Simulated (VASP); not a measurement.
# ScRu3C (Pm-3m) in VASP: a series of runs

The runs below take ScRu3C through single point, relaxation of cell and atoms, with PBE, PBE+rVV10, r2SCAN+D3(BJ).

All numbers are computed with VASP 6.6.1; they aren't measurements. Logs are shortened: lines on timing, memory, paths and dates and some standing lists are left out, and cuts for length are marked.

### Step 1. Starting point

Symmetry: Pm-3m, No. 221, cubic system. The conventional cell has a = 4.061 Å, b = 4.061 Å, c = 4.061 Å, α = 90.00°, β = 90.00°, γ = 90.00°. Around Ru (site symmetry 4/mmm) lie 2 C at 2.03 Å. Around Sc (site symmetry m-3m) lie 12 Ru at 2.87 Å. C (site symmetry m-3m) is surrounded by 6 Ru at 2.03 Å.

The cell comes from a database or a generator and needn't be the stable form of this composition.

### Step 2. Single point, PBE

INCAR

```
  PREC = Accurate
  ENCUT = 520
  EDIFF = 1E-6
  ISMEAR = 0
  SIGMA = 0.1
  LREAL = F
  LASPH = T
  NELM = 80
  ALGO = Fast
  ISIF = 2
  LWAVE = F
  LCHARG = T
  GGA = PE
  LELF = T
  LVHAR = T
  NBANDS = 36
```

KPOINTS

```
Automatic mesh
0
Gamma
  7 7 7
```

POSCAR

```
ScRu3C
4.0613
    1.000001630020      0.000000000000      0.000000000000
    0.000000000000      1.000001630020      0.000000000000
    0.000000000000      0.000000000000      1.000001630020
Ru Sc C
3 1 1
Direct
    0.5000000000      0.5000000000      0.0000000000
    0.5000000000      0.0000000000      0.5000000000
    0.0000000000      0.5000000000      0.5000000000
    0.0000000000      0.0000000000      0.0000000000
    0.5000000000      0.5000000000      0.5000000000
```

Potentials or basis: VASP PAW PBE potentials, release 64 (Ru_pv, Sc_sv, C).

Run with:

```console
> cat potpaw_PBE.64/Ru_pv/POTCAR potpaw_PBE.64/Sc_sv/POTCAR potpaw_PBE.64/C/POTCAR > POTCAR
> mpirun -np 1 vasp_std > vasp.out
```

OUTCAR:

```text
PREC = Accurate
   ENCUT = 520
   EDIFF = 1E-6
   ISMEAR = 0
   LREAL = F
   LASPH = T
   NELM = 80
   ISIF = 2
   GGA = PE

 ion  position               nearest neighbor table
   1  0.500  0.500  0.000-   5 2.03   5 2.03   4 2.87   2 2.87   2 2.87   3 2.87   3 2.87   2 2.87
                             4 2.87   2 2.87   3 2.87   4 2.87   3 2.87   4 2.87
   2  0.500  0.000  0.500-   5 2.03   5 2.03   4 2.87   1 2.87   1 2.87   4 2.87   1 2.87   3 2.87
                             3 2.87   1 2.87   3 2.87   4 2.87   4 2.87   3 2.87
   3  0.000  0.500  0.500-   5 2.03   5 2.03   4 2.87   1 2.87   1 2.87   4 2.87   2 2.87   4 2.87
                             4 2.87   1 2.87   2 2.87   2 2.87   1 2.87   2 2.87
   4  0.000  0.000  0.000-   1 2.87   2 2.87   3 2.87   2 2.87   3 2.87   1 2.87   3 2.87   3 2.87
                             1 2.87   2 2.87   2 2.87   1 2.87
   5  0.500  0.500  0.500-   1 2.03   2 2.03   3 2.03   1 2.03   2 2.03   3 2.03

  LATTYP: Found a simple cubic cell.
 ALAT       =     4.0613066200

  Lattice vectors:

 A1 = (   4.0613066200,   0.0000000000,   0.0000000000)
 A2 = (   0.0000000000,   4.0613066200,   0.0000000000)
 A3 = (   0.0000000000,   0.0000000000,   4.0613066200)

Analysis of symmetry for initial positions (statically):
=====================================================================
 Subroutine PRICEL returns:
 Original cell was already a primitive cell.

 Routine SETGRP: Setting up the symmetry group for a
 simple cubic supercell.

 Subroutine GETGRP returns: Found 48 space group operations
 (whereof 48 operations were pure point group operations)
 out of a pool of 48 trial point group operations.

The static configuration has the point symmetry O_h .

Analysis of symmetry for dynamics (positions and initial velocities):
=====================================================================
 Subroutine PRICEL returns:
 Original cell was already a primitive cell.

 Routine SETGRP: Setting up the symmetry group for a
 simple cubic supercell.

 Subroutine GETGRP returns: Found 48 space group operations
 (whereof 48 operations were pure point group operations)
 out of a pool of 48 trial point group operations.

The dynamic configuration has the point symmetry O_h .

 Subroutine INISYM returns: Found 48 space group operations
 (whereof 48 operations are pure point group operations),
 and found     1 'primitive' translations

----------------------------------------------------------------------------------------

                                     Primitive cell

  volume of cell :      66.9881

  direct lattice vectors                    reciprocal lattice vectors
     4.061306620  0.000000000  0.000000000     0.246226176  0.000000000  0.000000000
     0.000000000  4.061306620  0.000000000     0.000000000  0.246226176  0.000000000
     0.000000000  0.000000000  4.061306620     0.000000000  0.000000000  0.246226176

  length of vectors
     4.061306620  4.061306620  4.061306620     0.246226176  0.246226176  0.246226176

  position of ions in fractional coordinates (direct lattice)
     0.500000000  0.500000000  0.000000000
     0.500000000  0.000000000  0.500000000
     0.000000000  0.500000000  0.500000000
     0.000000000  0.000000000  0.000000000
     0.500000000  0.500000000  0.500000000

  ion indices of the primitive-cell ions
   primitive index   ion index
                 1           1
                 2           2
                 3           3
                 4           4
                 5           5

----------------------------------------------------------------------------------------

 KPOINTS: Automatic mesh

Automatic generation of k-mesh.
 Grid dimensions read from file:
 generate k-points for:    7    7    7

 Generating k-lattice:

  Cartesian coordinates                     Fractional coordinates (reciprocal lattice)
     0.035175168  0.000000000  0.000000000     0.142857143  0.000000000  0.000000000
     0.000000000  0.035175168  0.000000000     0.000000000  0.142857143  0.000000000
     0.000000000  0.000000000  0.035175168     0.000000000  0.000000000  0.142857143

  Length of vectors
     0.035175168  0.035175168  0.035175168

  Shift w.r.t. Gamma in fractional coordinates (k-lattice)
     0.000000000  0.000000000  0.000000000

 Subroutine IBZKPT returns following result:
 ===========================================

 Found     20 irreducible k-points:

 Following reciprocal coordinates:
            Coordinates               Weight
  0.000000  0.000000  0.000000      1.000000
  0.142857  0.000000  0.000000      6.000000
  0.285714  0.000000  0.000000      6.000000
  0.428571  0.000000  0.000000      6.000000
  0.142857  0.142857  0.000000     12.000000
  0.285714  0.142857  0.000000     24.000000
[... 12 lines left out ...]
  0.428571  0.428571  0.285714     24.000000
  0.428571  0.428571  0.428571      8.000000
   k-points           NKPTS =     20   k-points in BZ     NKDIM =     20   number of bands    NBANDS=     36
   number of dos      NEDOS =    301   number of ions     NIONS =      5
   total plane-waves  NPLWV =  27000
   dimension x,y,z NGX =    30 NGY =   30 NGZ =   30
   dimension x,y,z NGXF=    60 NGYF=   60 NGZF=   60
   ions per type =               3   1   1
   NGX,Y,Z   is equivalent  to a cutoff of  12.28, 12.28, 12.28 a.u.
   NGXF,Y,Z  is equivalent  to a cutoff of  24.56, 24.56, 24.56 a.u.
 SYSTEM =  unknown system
   PREC   = accura    normal or accurate (medium, high low for compatibility)
   ISTART =      0    job   : 0-new  1-cont  2-samecut
   ICHARG =      2    charge: 1-file 2-atom 10-const
   ISPIN  =      1    spin polarized calculation?
   LNONCOLLINEAR =      F non collinear calculations
   LSORBIT =      F    spin-orbit coupling
   LASPH  =      T    aspherical Exc in radial PAW
   ENCUT  =  520.0 eV  38.22 Ry    6.18 a.u.   7.55  7.55  7.55*2*pi/ulx,y,z
   NELM   =     80;   NELMIN=  2; NELMDL= -5     # of ELM steps
   EDIFF  = 0.1E-05   stopping-criterion for ELM
   LREAL  =      F    real-space projection
   EDIFFG = 0.1E-04   stopping-criterion for IOM
   NSW    =      0    number of steps for IOM
   IBRION =     -1    ionic relax: 0-MD 1-quasi-New 2-CG
   NFREE  =      0    steps in history (QN), initial steepest desc. (CG)
   ISIF   =      2    stress and relaxation
   ISYM   =      2    0-nonsym 1-usesym 2-fastsym
   POTIM  = 0.5000    time-step for ionic-motion
   TEBEG  =    0.0;   TEEND  =   0.0 temperature during run
   PSTRESS=    0.0 pullay stress
   NELECT =      57.0000    total number of electrons
   NUPDOWN=      -1.0000    fix difference up-down
   EMIN   =  10.00;   EMAX   =-10.00  energy-range for DOS
   EFERMI =   0.00;   METHOD = LEGACY
   ISMEAR =     0;   SIGMA  =   0.10  broadening in eV -4-tet -1-fermi 0-gaus
   EFERMI_NEDOS =   21; number of points for ismear=-14 and -15
   IALGO  =     68    algorithm
   IMIX   =      4    mixing-type and parameters
     AMIX     =   0.40;   BMIX     =  1.00
     AMIX_MAG =   1.60;   BMIX_MAG =  1.00
  volume/ion in A,a.u.               =      13.40        90.41
  Fermi-wavevector in a.u.,A,eV,Ry     =   1.551317  2.931565 32.743587  2.406586
  Thomas-Fermi vector in A             =   2.655854
   LORBIT       =      0    0 simple, 1 ext, 2 COOP (PROOUT), +10 PAW based schemes
   GGA     = PE    functional components
   LHFCALC =     F    Hartree Fock is set to
   AEXX    =    0.0000 exact exchange contribution
   IVDW    =     0    specifies the selected vdW correction
   LEPSILON=     F    determine dielectric tensor
   LRPA    =     F    only Hartree local field effects (RPA)
 non-spin polarized calculation
 RMM-DIIS sequential band-by-band and
 Gauss-broadening in eV      SIGMA  =   0.10
  energy-cutoff  :      520.00
  volume of cell :       66.99
 maximum number of plane-waves:      1839
 NGX is ok and might be reduce to    30
   NGX = 15   NGY = 15   NGZ = 15

 number of electron      57.0000034 magnetization

 Free energy of the ion-electron system (eV)
  ---------------------------------------------------
  ext. energy  EPLUGINS =         0.00000000
  ---------------------------------------------------
  free energy    TOTEN  =       -44.52089698 eV

  energy without entropy =      -44.51242038  energy(sigma->0) =      -44.51665868

 E-fermi :   9.5806     XC(G=0): -12.9937

 val. band max:        9.5757849357   @ k =   0.4286   0.4286   0.0000
 cond. band min:       9.5837820803   @ k =   0.1429   0.0000   0.0000
 fundamental gap:      0.0079971447
 Fermi energy:         9.5805966203

 k-point     1 :       0.0000    0.0000    0.0000
  band No.  band energies     occupation
      1     -39.0182      2.00000
      2     -33.2466      2.00000
      3     -33.2466      2.00000
      4     -33.2466      2.00000
      5     -32.6109      2.00000
      6     -32.6109      2.00000
[... 28 lines left out ...]
     35      15.6217      0.00000
     36      15.6639      0.00000

 k-point     2 :       0.1429    0.0000    0.0000
  band No.  band energies     occupation
      1     -39.0185      2.00000
      2     -33.2408      2.00000
      3     -33.2408      2.00000
      4     -33.2364      2.00000
      5     -32.6185      2.00000
      6     -32.6156      2.00000
[... 28 lines left out ...]
     35      13.6043      0.00000
     36      15.0016      0.00000

 k-point     3 :       0.2857    0.0000    0.0000
  band No.  band energies     occupation
      1     -39.0192      2.00000
      2     -33.2274      2.00000
      3     -33.2274      2.00000
      4     -33.2121      2.00000
      5     -32.6460      2.00000
      6     -32.6294      2.00000
[... 28 lines left out ...]
     35      13.0424      0.00000
     36      13.1511      0.00000
[... 586 lines left out ...]
 k-point    19 :       0.4286    0.4286    0.2857
  band No.  band energies     occupation
      1     -39.0169      2.00000
      2     -33.5010      2.00000
      3     -33.0495      2.00000
      4     -33.0016      2.00000
      5     -32.7967      2.00000
      6     -32.7679      2.00000
[... 28 lines left out ...]
     35      12.4868      0.00000
     36      13.6839      0.00000

 k-point    20 :       0.4286    0.4286    0.4286
  band No.  band energies     occupation
      1     -39.0158      2.00000
      2     -33.5468      2.00000
      3     -33.0004      2.00000
      4     -33.0004      2.00000
      5     -32.7998      2.00000
      6     -32.7985      2.00000
[... 28 lines left out ...]
     35      12.4400      0.00000
     36      13.9613      0.00000

------------------------ aborting loop because EDIFF is reached ----------------------------------------

  FORCE on cell =-STRESS in cart. coord.  units (eV):
  Direction    XX          YY          ZZ          XY          YZ          ZX
  --------------------------------------------------------------------------------------
  -------------------------------------------------------------------------------------
  Total        1.0539071      1.0539071      1.0539071      0.0000000      0.0000000     -0.0000000
  in kB       25.2066762     25.2066762     25.2066762      0.0000000      0.0000000     -0.0000000
  external PRESSURE =      25.2066762 kB  Pullay stress =       0.0000000 kB

 VOLUME and BASIS-vectors are now :
 -----------------------------------------------------------------------------
  energy-cutoff  :      520.00
  volume of cell :       66.99
      direct lattice vectors                 reciprocal lattice vectors
     4.061306620  0.000000000  0.000000000     0.246226176  0.000000000  0.000000000
     0.000000000  4.061306620  0.000000000     0.000000000  0.246226176  0.000000000
     0.000000000  0.000000000  4.061306620     0.000000000  0.000000000  0.246226176

 POSITION                                       TOTAL-FORCE (eV/Angst)
 -----------------------------------------------------------------------------------
      2.03065      2.03065      0.00000         0.000000      0.000000      0.000000
      2.03065      0.00000      2.03065         0.000000      0.000000      0.000000
      0.00000      2.03065      2.03065         0.000000      0.000000      0.000000
      0.00000      0.00000      0.00000         0.000000      0.000000      0.000000
      2.03065      2.03065      2.03065         0.000000      0.000000      0.000000
 -----------------------------------------------------------------------------------
    total drift:                                0.000000      0.000000     -0.000000

  FREE ENERGIE OF THE ION-ELECTRON SYSTEM (eV)
  ---------------------------------------------------
  free  energy   TOTEN  =       -44.5208969847 eV

  energy  without entropy=      -44.5124203801  energy(sigma->0) =      -44.51665868
```

Wall time 59 s (1 thread of Intel Xeon Platinum 8488C (Sapphire Rapids), shared host); peak memory 0.18 GiB.

Results:

```yaml
Free_energy: -44.5209 eV
Pressure: 2.5 GPa
Band_gap_on_the_k_mesh: none (metal or under the smearing width)
```

Levels at points of the mesh, in eV from the Fermi level:
```tsv
k point	band 26	band 27	band 28	band 29	band 30	band 31
(0.00, 0.00, 0.00)	-1.18	-0.45	-0.45	1.44	1.51	1.51
```

[end of part 1 of 2]
